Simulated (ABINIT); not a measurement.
Runs of ABINIT 10.8.3 (patched build) on SiOs. The structure is cubic, space group Pm-3m (No. 221). The conventional cell has a = 2.938 Å, b = 2.938 Å, c = 2.938 Å, α = 90.00°, β = 90.00°, γ = 90.00°. Around Os (site symmetry m-3m) lie 8 Si at 2.54 Å. Si (site symmetry m-3m) has 8 Os at 2.54 Å as nearest neighbours. The cell comes from a database or a generator and needn't be the stable form of this composition.

```tsv
task	level	potentials or basis	spin	cell	k mesh	cutoff (eV)	fine-grid cutoff	cell freedom (optcell)	optimiser (ionmov)	cutoff smearing ecutsm (Ha)	force stop (Ha/bohr)	gap on the mesh (eV)	pressure (GPa)	relaxed volume (Å³/atom)
single point	PBE	JTH PAW PBE v2.0	SOC, no magnetisation	cell relaxed	7 × 7 × 7	408	816.342 eV	-	-	-	-	none	-0.1	-
relaxation of cell and atoms	PBEsol	PseudoDojo NC SR PBEsol v0.4.1 standard	off	relaxed	7 × 7 × 7	1007	-	2	2	0.5	2e-05	none	0.0	(b)
phonons	PBE	JTH PAW PBE v2.0	SOC, no magnetisation	cell relaxed at zero pressure by an earlier run	8 × 8 × 8, shifted	408	816.342 eV	-	-	0.5	-	-	-0.6	-
single point	PBEsol	PseudoDojo NC SR PBEsol v0.4.1 standard	off	cell relaxed	7 × 7 × 7	1007	-	-	-	-	-	none	0.0	-
relaxation of cell and atoms	PBE	JTH PAW PBE v2.0	SOC, no magnetisation	relaxed	7 × 7 × 7	408	816.342 eV	2	2	0.5	2e-05	none	0.0	(a)
single point	PBEsol	PseudoDojo NC SR PBEsol v0.4.1 standard	off	as given	7 × 7 × 7	898	-	-	-	-	-	none	-0.8	-
single point	PBE	JTH PAW PBE v2.0	SOC, no magnetisation	as given	7 × 7 × 7	299	598.65 eV	-	-	-	-	none	6.8	-
optical spectrum	PBEsol	PseudoDojo NC SR PBEsol v0.4.1 standard	off	cell relaxed at zero pressure by an earlier run	10 × 10 × 10, shifted	1007	-	-	-	0.5	-	-	-0.5	-
```

Alike in all rows: smearing fermi-dirac 0.05 eV.

Problem. Estimate the missing entries.

Solution. (a) 12.98; (b) 12.66.

Caveats: the mesh is coarse for a metal's response (some runs); the intraband (Drude) term is left out (some runs); spectra need much finer meshes, so this one isn't converged (some runs); independent-particle spectra lack excitons (some runs).

A k mesh can miss the band edges, and rows without SOC leave out spin-orbit coupling on Os.

A gap of «none» marks a metal or a gap under the smearing width.

The runs don't all hold the same shells in valence.

Cost: 8 timed runs behind this needed 9.8 s to 5.2 min of wall time each (median 33 s), on one thread of Arm Neoverse V1 or Arm Neoverse V2. Of these: PBEsol single point (2 runs, 2 atoms), 9.8 to 11 s each; PBE single point with spin-orbit coupling (2 runs, 2 atoms), 10 to 27 s each; PBEsol cell relaxation (2 atoms), 39 s; PBE cell relaxation with spin-orbit coupling (2 atoms), 73 s; PBE phonon run with spin-orbit coupling, 5.2 min. This isn't a like-for-like benchmark. The hosts were shared, so the times are rough.
